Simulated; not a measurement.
Runs of the program on MnRh. It takes space group Pm-3m (No. 221, cubic). The conventional cell has a = 3.044 Å, b = 3.044 Å, c = 3.044 Å, α = 90.00°, β = 90.00°, γ = 90.00°. Rh (site symmetry m-3m) has 8 Mn at 2.64 Å as nearest neighbours. Around Mn (site symmetry m-3m) lie 8 Rh at 2.64 Å.

```tsv
task	level	spin	cell	k mesh	points for each segment of the path	gap on the mesh (eV)	pressure (GPa)	moment (μB)
band structure	revPBE	collinear, ferromagnetic start	as given	9 × 9 × 9	14	none	(b)	4.09
band structure	PBEsol	collinear, ferromagnetic start	as given	9 × 9 × 9	14	none	-10.2	(a)
relaxation of cell and atoms	RPBE	collinear, ferromagnetic start	relaxed	9 × 9 × 9	-	none	0.0	4.09
band structure	LDA	non-collinear, ferromagnetic start, SOC	as given	7 × 7 × 7	14	none	-16.5	4.04
```

Alike in all rows: potentials or basis built-in PAW; cutoff (eV) 420; smearing fermi-dirac 0.05 eV.

**Question.** Fill in the values left out.

**Answer.** (a) 4.08; (b) 1.5.

Caveats: the PAW data sets come from PBE, with cores solved anew for the run's functional, which leaves a small shift of forces and pressure; the plane-wave basis is chosen anew once the cell has moved, so the energies of steps on either side of that aren't comparable (some runs); so large a pressure means that the cell lies far from this level's equilibrium, or that cutoff or potentials fall short (some runs); the thresholds are loose for stress (some runs).

A k mesh can miss the band edges, and rows without SOC leave out spin-orbit coupling on Rh.

A gap of «none» marks a metal or a gap under the smearing width.

Wall-clock times with 2 atoms in the input: revPBE band structure, 11 s; PBEsol band structure, 12 s; RPBE cell relaxation, 22 s; LDA band structure with spin-orbit coupling, 37 s. They ran on 2 threads of Intel Xeon at 2.5 GHz (Skylake/Cascade Lake). Launch command: `dft run input.yaml --threads 2 --pin off --max-ram 5632MiB --backend cpu --events-out ev --progress --plain --runs-dir out`. Each time covers all that its run computed. The hosts were shared with other jobs. The program was a development build.
